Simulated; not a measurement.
PtS:

```
CELL_PARAMETERS angstrom
3.49446 0.00000 0.00000
0.00000 3.49446 0.00000
0.00000 0.00000 6.11629
ATOMIC_POSITIONS crystal
Pt 0.00000 0.50000 0.00000
Pt 0.50000 0.00000 0.50000
S 0.00000 0.00000 0.25000
S 0.00000 0.00000 0.75000
```

The cell comes from a database or a generator and needn't be the stable form of this composition.

* Program: an electronic-structure code
* Task: relaxation of cell and atoms
* Functional: RPBE
* Dispersion: D4
* Potentials or basis: built-in PAW
* Cutoff: 420 eV (not typed: the program's choice for these potentials)
* k mesh: 8 × 8 × 5
* Occupations: fermi-dirac, width 0.05 eV
* Spin: no spin polarisation

At the start: volume 18.67 Å³/atom.

Task: How do energy, volume and symmetry change on relaxing?

Result: It ends after 4 steps and the volume is 18.16 Å³/atom (-2.7 %); space group P4_2/mmc (No. 131, to 0.05 Å).

Step by step:
| step | energy change (eV) | largest force (eV/Å) | volume (Å³) |
| --- | --- | --- | --- |
| 1 | 0.0000 | 0.0000 | 74.69 |
| 2 | -0.0236 | 0.0000 | 72.42 |
| 3 | -0.0240 | 0.0000 | 72.66 |
| 4 | -0.0234 | 0.0000 | 72.66 |

Final structure:
```
CELL_PARAMETERS angstrom
3.43880 0.00000 0.00000
0.00000 3.43880 0.00000
0.00000 0.00000 6.14415
ATOMIC_POSITIONS crystal
Pt 0.00000 0.50000 0.00000
Pt 0.50000 0.00000 0.50000
S 0.00000 0.00000 0.25000
S 0.00000 0.00000 0.75000
```

Caveat: the plane-wave basis is chosen anew once the cell has moved, so the energies of steps on either side of that aren't comparable; the PAW data sets come from PBE, with cores solved anew for the run's functional, which leaves a small shift of forces and pressure.

Time and hardware: a run of the RPBE+D4 cell relaxation behind this (4 atoms in its input) needed 16 s of wall time on one thread of Intel Xeon at 2.3 GHz, with a peak memory of 0.41 GiB. Command: `dft run input.yaml --threads 1 --pin off --max-ram 3584MiB --backend cpu --events-out ev --progress --plain --runs-dir out`. The host was shared, and the program was a development build.
